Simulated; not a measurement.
LiTi2P3O12, one structure, two calculations

Cell: a Materials Project structure (computed, not necessarily an observed phase), taken as it stands.

Space group R-3c:H (No. 167); a = 8.6227, c = 21.0816 Å, γ = 120.00°.

```
site  Wyckoff  site symmetry       x       y       z
  Li       6b            -3.  0.0000  0.0000  0.0000
  Ti      12c             3.  0.0000  0.0000  0.1415
   P      18e             .2  0.9572  0.6239  0.5833
 O13      36f              1  0.8117  0.9973  0.1903
 O14      36f              1  0.8354  0.0239  0.5804
```

One atom of each set is listed; the run and its k-mesh use a cell of 36 atoms with edges of 8.61, 8.61, 8.61 Å.

First run. Level of theory: DFT, PBE, plane waves and PAW, scalar-relativistic, 420 eV cutoff, Γ-centred 3×3×3 k-points, Fermi–Dirac smearing 0.02 eV.

| site | V_zz (10²¹ V/m²) | η |
| --- | --- | --- |
| Li | -0.022 | 0.00 |
| Ti | 0.073 | 0.00 |
| P | 1.27 | 0.08 |
| O13 | 9.81 | 0.05 |
| O14 | 9.57 | 0.34 |

Second run. The same atoms and settings, except that the functional is r2SCAN and the cutoff is 500 eV.

**Question.** Given the first result, estimate the second.

**Answer.** 

```json
{"site": "Li", "V_zz": "-0.007", "η": "0.00", "change of V_zz": "+0.02"}
{"site": "Ti", "V_zz": "0.050", "η": "0.00", "change of V_zz": "-0.02"}
{"site": "P", "V_zz": "1.28", "η": "0.10", "change of V_zz": "+0.01"}
{"site": "O13", "V_zz": "10.03", "η": "0.06", "change of V_zz": "+0.22"}
{"site": "O14", "V_zz": "9.76", "η": "0.35", "change of V_zz": "+0.19"}
```

The largest change of V_zz is on O13, from 9.81 to 10.03. In per cent, |V_zz| changes by +1 on P, +2 on O (all sites that start above 0.5).

For the second run: At this cell the principal stresses reach 5 GPa in size with r2SCAN, which can matter for small gradients. The largest force is 0.4 eV/Å, so the atoms aren't at the calculated equilibrium and relaxing them would move these values.

Timing: of two timed runs behind this (inputs of 36 atoms), the shorter took 33 s of wall time and the longer 60 s, on one thread of Intel Xeon 6975P-C (Granite Rapids). Launch command: `dft run input.yaml --threads 1 --pin off --max-ram 2560MiB --backend cpu --events-out ev --progress --plain --runs-dir out`. The hosts were shared with other jobs. The program was a development build.
